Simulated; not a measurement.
**YbP: levels along high-symmetry lines**

```xyz
2
Lattice="0.0000 2.9001 2.9001 2.9001 0.0000 2.9001 2.9001 2.9001 0.0000" Properties=species:S:1:pos:R:3 pbc="T T T"
Yb    2.9001    2.9001    2.9001
P     0.0000    0.0000    0.0000
```

Atoms are numbered in the order listed.

Conventional cell: a = 5.800 Å, b = 5.800 Å, c = 5.800 Å, α = 90.00°, β = 90.00°, γ = 90.00°. Yb (atom 1) is surrounded by 6 P at 2.90 Å. P (atom 2) has 6 Yb at 2.90 Å as nearest neighbours.

The cell is the one relaxed in the Materials Project (mp-2390), not relaxed further here; entries there can be hypothetical.

Semilocal functionals without a Hubbard term describe localised f shells poorly; where the shell is localised, the real material differs.

No spin–orbit coupling, which matters for the heavy atoms here.

Computed with an electronic-structure code, DFT, PBEsol, all-electron LAPW, scalar-relativistic.

The runs use a Γ-centred 12×12×12 k mesh, Fermi–Dirac smearing of 0.03 eV, basis error target 0.5 meV/atom, no spin polarisation.

Points in fractions of the reciprocal vectors of this cell: Γ (0, 0, 0), X (0.5, 0, 0.5), U (0.625, 0.25, 0.625), K (0.375, 0.375, 0.75), L (0.5, 0.5, 0.5), W (0.5, 0.25, 0.75). The path joins them by straight lines in the order Γ–X–U–K–Γ–L–W–X; legs that retrace an earlier one aren't tabulated. Energies are in eV from the Fermi level.

Question: Metal or insulator at this level of theory?

Answer: No gap opens: metallic or semimetallic.

Question: Tabulate bands 20 to 25, counted from the lowest band of the run, along the path.

Answer: 
| k (1/Å) | point | band 20 | band 21 | band 22 | band 23 | band 24 | band 25 |
| --- | --- | --- | --- | --- | --- | --- | --- |
| 0.00 | Γ | -0.29 | -0.29 | 1.25 | 1.25 | 1.25 | 2.96 |
| 0.27 |  | -0.30 | -0.30 | 0.09 | 0.83 | 0.83 | 2.54 |
| 0.54 |  | -0.32 | -0.30 | -0.30 | 0.44 | 0.44 | 1.76 |
| 0.81 |  | -0.34 | -0.33 | -0.28 | 0.31 | 0.31 | 1.14 |
| 1.08 | X | -0.34 | -0.34 | -0.26 | 0.30 | 0.30 | 0.92 |
| 1.18 |  | -0.34 | -0.34 | -0.26 | 0.08 | 0.27 | 1.17 |
| 1.27 |  | -0.35 | -0.34 | -0.26 | -0.16 | 0.17 | 1.60 |
| 1.37 |  | -0.35 | -0.34 | -0.27 | -0.26 | 0.05 | 2.06 |
| 1.47 | U | -0.35 | -0.34 | -0.31 | -0.26 | -0.07 | 2.59 |
| 1.63 |  | -0.35 | -0.34 | -0.32 | -0.26 | -0.16 | 3.18 |
| 1.80 |  | -0.36 | -0.33 | -0.33 | -0.26 | -0.20 | 4.01 |
| 1.96 |  | -0.35 | -0.34 | -0.32 | -0.26 | -0.16 | 3.18 |
| 2.13 | K | -0.35 | -0.34 | -0.31 | -0.26 | -0.07 | 2.59 |
| 2.42 |  | -0.36 | -0.34 | -0.32 | -0.26 | -0.23 | 4.61 |
| 2.70 |  | -0.32 | -0.31 | -0.27 | -0.15 | -0.10 | 3.97 |
| 2.99 |  | -0.30 | -0.30 | 0.13 | 0.51 | 0.67 | 3.23 |
| 3.28 | Γ | -0.29 | -0.29 | 1.25 | 1.25 | 1.25 | 2.96 |
| 3.51 |  | -0.30 | -0.29 | 0.34 | 0.74 | 0.74 | 3.15 |
| 3.75 |  | -0.32 | -0.29 | -0.22 | 0.06 | 0.06 | 3.38 |
| 3.98 |  | -0.35 | -0.29 | -0.29 | -0.29 | -0.27 | 3.94 |
| 4.22 | L | -0.37 | -0.34 | -0.34 | -0.29 | -0.27 | 4.58 |
| 4.41 |  | -0.37 | -0.34 | -0.34 | -0.28 | -0.27 | 4.53 |
| 4.60 |  | -0.36 | -0.33 | -0.33 | -0.26 | -0.23 | 4.38 |
| 4.79 |  | -0.36 | -0.33 | -0.33 | -0.26 | -0.20 | 4.01 |
| 4.98 | W | -0.35 | -0.33 | -0.33 | -0.26 | -0.22 | 4.21 |
| 5.12 |  | -0.35 | -0.34 | -0.31 | -0.26 | -0.19 | 3.17 |
| 5.25 |  | -0.35 | -0.34 | -0.26 | -0.22 | -0.10 | 2.22 |
| 5.39 |  | -0.34 | -0.34 | -0.26 | 0.02 | 0.13 | 1.40 |
| 5.52 | X | -0.34 | -0.34 | -0.26 | 0.30 | 0.30 | 0.92 |

The run behind this (2 atoms in its input) took 41 s of wall time on one thread (processor not recorded). The program was a development build.
